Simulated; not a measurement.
The system is CuO (Tenorite).

```
Cu O
1.0
     2.34185   -1.71130    0.00000
     2.34185    1.71130    0.00000
    -0.85003    0.00000    5.05787
Cu O
2 2
Direct
  0.50000 0.00000 0.50000
  0.00000 0.50000 0.00000
  0.41840 0.58160 0.75000
  0.58160 0.41840 0.25000
```

| Item | Value |
| --- | --- |
| Program | unnamed code |
| Task | relaxation of cell and atoms |
| Functional | r2SCAN0 |
| Potentials or basis | built-in PAW |
| Cutoff | 500 eV (not typed: the program's choice for these potentials) |
| k mesh | 5 × 5 × 3 |
| Occupations | fermi-dirac, width 0.05 eV |
| Spin | no spin polarisation |

At the start: volume 10.13 Å³/atom.

Where does the relaxation end?

It ends after 11 steps and the volume is 10.28 Å³/atom (+1.4 %); space group C2/c (No. 15, to 0.05 Å).

Step by step:
```tsv
step	energy change (eV)	largest force (eV/Å)	volume (Å³)
1	0.0000	0.2927	40.54
2	-0.0142	0.2206	40.20
3	-0.0270	0.0406	39.89
4	-0.0291	0.0032	40.10
5	-0.0342	0.0109	40.60
6	-0.0391	0.0080	41.04
7	-0.0392	0.0007	41.06
8	-0.0391	0.0006	41.08
9	-0.0404	0.0005	41.08
10	-0.0403	0.0010	41.13
11	-0.0404	0.0010	41.13
```

Final structure:
```
Cu O
1.0
     2.23258   -1.80929    0.05737
     2.23258    1.80929    0.05737
    -0.68646    0.00000    5.07293
Cu O
2 2
Direct
  0.50000 0.00000 0.50000
  0.00000 0.50000 0.00000
  0.45918 0.54082 0.75000
  0.54082 0.45918 0.25000
```

Caveat: the k mesh is coarse (spacing up to 0.46 Å⁻¹), so the values aren't converged, least of all with exact exchange; the plane-wave basis is chosen anew once the cell has moved, so the energies of steps on either side of that aren't comparable; the run has no spin polarisation; the PAW data sets come from PBE, with cores solved anew for the run's functional, which leaves a small shift of forces and pressure.

Cost: the r2SCAN0 cell relaxation behind this (4 atoms in its input) took 2.8 min (wall time) on 2 threads of AMD EPYC 9B45 (Zen 5), with a peak memory of 1.3 GiB. Launch command: `dft run input.yaml --threads 2 --pin off --max-ram 5632MiB --backend cpu --events-out ev --progress --plain --runs-dir out`. The host was shared with other jobs. The program was a development build.
